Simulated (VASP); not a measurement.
Crystal: Cu2O (Cuprite).

```
CELL_PARAMETERS angstrom
4.26000 0.00000 0.00000
0.00000 4.26000 0.00000
0.00000 0.00000 4.26000
ATOMIC_POSITIONS crystal
Cu 0.75000 0.25000 0.75000
Cu 0.75000 0.75000 0.25000
Cu 0.25000 0.75000 0.75000
Cu 0.25000 0.25000 0.25000
O 0.50000 0.50000 0.50000
O 0.00000 0.00000 0.00000
```

| Property | Result |
| --- | --- |
| Program | VASP 6.6.1 |
| Task | relaxation of cell and atoms |
| Functional | PBEsol |
| Dispersion | D4 |
| Potentials or basis | VASP PAW PBE potentials, release 64 (Cu, O) |
| Cutoff | 600 eV |
| k mesh | 6 × 6 × 6 |
| Occupations | fermi-dirac, width 0.05 eV |
| Spin | no spin polarisation |

At the start: pressure -4.7 GPa; volume 12.88 Å³/atom.

Problem. How do energy, volume and symmetry change on relaxing?

Solution. Over 3 steps the energy falls by 7.3 meV/atom and the volume is 12.41 Å³/atom (-3.7 %); space group Pn-3m (No. 224, to 0.05 Å).

Step by step:
```csv
step,energy change (eV),largest force (eV/Å),pressure (GPa),volume (Å³)
1,0.0000,0.0000,-4.69,77.31
2,-0.0339,0.0000,2.47,73.16
3,-0.0436,0.0000,-0.01,74.44
```

Final structure:
```
Cu O
1.0
     4.20671    0.00000    0.00000
     0.00000    4.20671    0.00000
     0.00000    0.00000    4.20671
Cu O
4 2
Direct
  0.75000 0.25000 0.75000
  0.75000 0.75000 0.25000
  0.25000 0.75000 0.75000
  0.25000 0.25000 0.25000
  0.50000 0.50000 0.50000
  0.00000 0.00000 0.00000
```

Caveat: the PAW data sets were made with another functional, which shifts forces and pressure a little.

The PBEsol+D4 cell relaxation behind this (6 atoms in its input) took 2.7 min of wall time on one MPI rank of Intel Xeon Platinum 8488C (Sapphire Rapids). Command: `mpirun -np 1 vasp_std > vasp.out`. The host was shared with other jobs.
